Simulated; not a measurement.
Mg3Fe:

```
Fe Mg
1.0
     2.93339    0.00000    0.00000
     0.00000    4.66957    0.00000
     0.00000    0.00000    5.14882
Fe Mg
1 3
Direct
  0.00000 0.00000 0.15881
  0.00000 0.50000 0.85784
  0.50000 0.50000 0.32017
  0.50000 0.00000 0.66317
```

The cell comes from a database or a generator and needn't be the stable form of this composition.

```yaml
Program: an electronic-structure code
Task: relaxation of cell and atoms
Functional: PBE
Potentials_or_basis: built-in PAW
Cutoff: "420 eV (not typed: the program's choice for these potentials)"
k_mesh: 7 × 5 × 4
Occupations: fermi-dirac, width 0.05 eV
Spin: collinear spin, ferromagnetic start
Starting_moments: "[3.0, 0.0, 0.0, 0.0] μB"
Hubbard_terms: Fe d U = 8 eV
```

At the start: volume 17.63 Å³/atom.

Task: Where does the relaxation end?

Result: It ends after 10 steps and the volume is 20.67 Å³/atom (+17.2 %); space group Pmm2 (No. 25, to 0.05 Å); moment 3.07 μB per cell.

The path:
| step | energy change (eV) | largest force (eV/Å) | volume (Å³) |
| --- | --- | --- | --- |
| 1 | 0.0000 | 0.6652 | 70.53 |
| 2 | -0.3428 | 0.0959 | 80.14 |
| 3 | -0.3544 | 0.0435 | 82.07 |
| 4 | -0.3552 | 0.0141 | 82.47 |
| 5 | -0.3552 | 0.0148 | 82.57 |
| 6 | -0.3553 | 0.0001 | 82.50 |
| 7 | -0.3587 | 0.0001 | 82.50 |
| 8 | -0.3587 | 0.0011 | 82.67 |
| 9 | -0.3587 | 0.0011 | 82.67 |
| 10 | -0.3587 | 0.0011 | 82.67 |

Final structure:
```
CELL_PARAMETERS angstrom
3.11263 0.00000 0.00000
0.00000 4.93128 0.00000
0.00000 0.00000 5.38562
ATOMIC_POSITIONS crystal
Fe 0.00000 0.00000 0.16753
Mg 0.00000 0.50000 0.84115
Mg 0.50000 0.50000 0.32587
Mg 0.50000 0.00000 0.66545
```

Caveat: the magnetic or orbital state may not be the lowest; the volume moved by over 15 %; the plane-wave basis is chosen anew once the cell has moved, so the energies of steps on either side of that aren't comparable; the U is typed as a test and isn't derived for this compound.

The PBE+U cell relaxation behind this (4 atoms in its input) took 1.8 min of wall time on 2 threads of Arm Neoverse V1, with a peak memory of 0.52 GiB. The command was `dft run input.yaml --threads 2 --pin off --max-ram 5632MiB --backend cpu --events-out ev --progress --plain --runs-dir out`. The host was shared with other jobs. The program was a development build.
